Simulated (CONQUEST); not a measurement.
Crystal: AlAs.

```
As Al
1.0
     4.00279    0.00000    0.00000
     0.00000    4.00279    0.00000
     0.00000    0.00000    5.66080
As Al
2 2
Direct
  0.48721 0.99773 0.74956
  0.98721 0.49773 0.24956
  0.49869 0.50445 0.49266
  0.99869 0.00445 0.99266
```

The cell isn't the ideal one: atoms moved at random, drawn with an rms of 0.05 Å.

Base run:

| Property | Result |
| --- | --- |
| Program | CONQUEST 1.3 |
| Functional | PBE |
| Potentials or basis | PseudoDojo NC PBE, DZP, multi-site functions of range 3 bohr, grid cutoff 120 Ha |
| k mesh | 7 × 7 × 5 |
| Occupations | fermi-dirac, width 0.05 eV |
| Spin | no spin polarisation |

Its results: band gap on the k mesh 2.13 eV; pressure 3.6 GPa; largest force 1.070 eV/Å.

Q: After a change of settings the same cell gave: band gap on the k mesh 1.34 eV; pressure 3.2 GPa; largest force 0.679 eV/Å. Which change was it?
A. potentials or basis from PseudoDojo NC PBE, DZP, multi-site functions of range 3 bohr, grid cutoff 120 Ha to PseudoDojo NC PBE, SZ, grid cutoff 120 Ha
B. potentials or basis from PseudoDojo NC PBE, DZP, multi-site functions of range 3 bohr, grid cutoff 120 Ha to PseudoDojo NC PBE, DZP, multi-site functions of range 5 bohr, grid cutoff 120 Ha
C. potentials or basis from PseudoDojo NC PBE, DZP, multi-site functions of range 3 bohr, grid cutoff 120 Ha to PseudoDojo NC PBE, DZP, multi-site functions of range 8 bohr, grid cutoff 120 Ha
D. potentials or basis from PseudoDojo NC PBE, DZP, multi-site functions of range 3 bohr, grid cutoff 120 Ha to PseudoDojo NC PBE, SZP, grid cutoff 120 Ha

A: C.

Caveats: multi-site functions contract the basis, which raises the energy a little and makes forces and stress less exact; an odd mesh through Γ misses points on the zone boundary, where band edges often lie; the basis of atomic orbitals isn't converged, which shifts pressures, moduli and gaps; the box holds several primitive cells, so bands are folded and the points are those of the box's own zone (some runs).

Timing: 10 timed runs behind this (PBE single point) needed 10 to 92 s of wall time each (median 41 s), on one thread of Intel Xeon Gold 6455B (Sapphire Rapids) or Intel Xeon Platinum 8559C (Emerald Rapids). Launch command: `Conquest`. The hosts were shared, so the times are rough.
